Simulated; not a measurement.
**K2La2Ti3O10: do the settings matter for the field gradients?**

This input was run with an electronic-structure code:

```yaml
crystal:
  lattice:
    - [-1.955598, 1.955598, 15.028807]
    - [1.955598, -1.955598, 15.028807]
    - [1.955598, 1.955598, -15.028807]
  atoms:
    - { symbol: K, position: [0.292256, 0.292256, 0.0] }
    - { symbol: K, position: [0.707744, 0.707744, 0.0] }
    - { symbol: La, position: [0.428444, 0.428444, 0.0] }
    - { symbol: La, position: [0.571556, 0.571556, 0.0] }
    - { symbol: Ti, position: [0.139909, 0.139909, 0.0] }
    - { symbol: Ti, position: [0.860091, 0.860091, 0.0] }
    - { symbol: Ti, position: [0.0, 0.0, 0.0] }
    - { symbol: O, position: [0.801406, 0.801406, 0.0] }
    - { symbol: O, position: [0.198594, 0.198594, 0.0] }
    - { symbol: O, position: [0.373495, 0.873495, 0.5] }
    - { symbol: O, position: [0.873495, 0.373495, 0.5] }
    - { symbol: O, position: [0.626505, 0.126505, 0.5] }
    - { symbol: O, position: [0.126505, 0.626505, 0.5] }
    - { symbol: O, position: [0.935752, 0.935752, 0.0] }
    - { symbol: O, position: [0.0, 0.5, 0.5] }
    - { symbol: O, position: [0.5, 0.0, 0.5] }
    - { symbol: O, position: [0.064248, 0.064248, 0.0] }
kpoints:
  mp_grid: { grid: [7, 7, 7] }
scf:
  occupations: { method: cold, width: 0.15 }
hamiltonian:
  xc: pbe
  pseudopotentials: { kind: paw }
output:
  forces: true
  stress: true
  populations: true
  efg:
    quadrupole_moments_barn: { K: 0.0603, La: 0.206, Ti: 0.247, O: -0.02558 }
    contact_densities: true
basis:
  ecutwfc: "500 eV"
```

```sh
dft run input.yaml --threads 1 --pin off --max-ram 2560MiB --backend cpu --events-out ev --progress --plain --runs-dir out
```

It converged. Of its output the block on the nuclei alone is shown, without the SCF iterations, energies, forces and stress (one atom of each set):

```
--- PAW observables at the nuclei: V_zz in 10²¹ V/m², potentials from the cell's mean, atoms counted from 1 ---
  atom   1  K  V_zz =    +1.142591   η = 0.0000   by run symmetry: allowed   C_q = +1.6660 MHz
            electrostatic potential = -2070.214543 V   contact ρ = 34767.204101 e/Å³
  atom   3  La V_zz =    +2.215654   η = 0.0000   by run symmetry: allowed   C_q = +11.0363 MHz
            electrostatic potential = -9874.096010 V   contact ρ = 2247065.637733 e/Å³
  atom   5  Ti V_zz =    -2.666764   η = 0.0000   by run symmetry: allowed   C_q = -15.9271 MHz
            electrostatic potential = -2528.364266 V   contact ρ = 56791.856387 e/Å³
  atom   7  Ti V_zz =    -2.879438   η = 0.0000   by run symmetry: allowed   C_q = -17.1972 MHz
            electrostatic potential = -2528.358683 V   contact ρ = 56792.629394 e/Å³
  atom   8  O  V_zz =    -1.726661   η = 0.0000   by run symmetry: allowed   C_q = +1.0680 MHz
            electrostatic potential = -626.008829 V   contact ρ = 2158.608240 e/Å³
  atom  10  O  V_zz =    +2.045064   η = 0.9428   by run symmetry: allowed   C_q = -1.2649 MHz
            electrostatic potential = -625.578152 V   contact ρ = 2157.134592 e/Å³
  atom  14  O  V_zz =    -0.813536   η = 0.0000   by run symmetry: allowed   C_q = +0.5032 MHz
            electrostatic potential = -625.895953 V   contact ρ = 2157.615869 e/Å³
  atom  15  O  V_zz =    -0.397114   η = 0.0217   by run symmetry: allowed   C_q = +0.2456 MHz
            electrostatic potential = -625.517123 V   contact ρ = 2157.361075 e/Å³
```

(1) Can these gradients be trusted, and how do they compare with a run on standard settings?

Results:

(1) They agree with the standard run. Against the standard input the change is `scf.occupations.method`: fermi_dirac → cold; `scf.occupations.width`: 0.02 → 0.15; `basis.ecutwfc`: not typed → 500 eV. A site carries the number of its first atom; V_zz in 10²¹ V/m².

```json
{"site": "K", "atom": "1", "V_zz standard": "1.14", "η standard": "0.00", "V_zz here": "1.14", "η here": "0.00"}
{"site": "La", "atom": "3", "V_zz standard": "2.20", "η standard": "0.00", "V_zz here": "2.22", "η here": "0.00"}
{"site": "Ti5", "atom": "5", "V_zz standard": "-2.67", "η standard": "0.00", "V_zz here": "-2.67", "η here": "0.00"}
{"site": "Ti7", "atom": "7", "V_zz standard": "-2.88", "η standard": "0.00", "V_zz here": "-2.88", "η here": "0.00"}
{"site": "O8", "atom": "8", "V_zz standard": "-1.73", "η standard": "0.00", "V_zz here": "-1.73", "η here": "0.00"}
{"site": "O10", "atom": "10", "V_zz standard": "2.04", "η standard": "0.94", "V_zz here": "2.05", "η here": "0.94"}
{"site": "O14", "atom": "14", "V_zz standard": "-0.81", "η standard": "0.00", "V_zz here": "-0.81", "η here": "0.00"}
{"site": "O15", "atom": "15", "V_zz standard": "-0.40", "η standard": "0.04", "V_zz here": "-0.40", "η here": "0.02"}
```

No V_zz moves by more than 0.02. In per cent, |V_zz| changes by 0 on K, +1 on La, 0 on Ti, 0 on O (all sites that start above 0.5). The gap of 2.1 eV is far wider than the smearing, so the levels stay full or empty whatever the smearing's form; with a small gap this would fail. SCF iterations: 8 and 8.

On the reference run: Without spin–orbit coupling (the program notes it for La) the gradients can shift by some per cent, and by up to a factor of two, as the program warns.

Timing: of two timed runs behind this (inputs of 17 atoms), the shorter took 70 s of wall time and the longer 86 s, on one thread of Arm Neoverse V2. The hosts were shared with other jobs. The program was a development build.
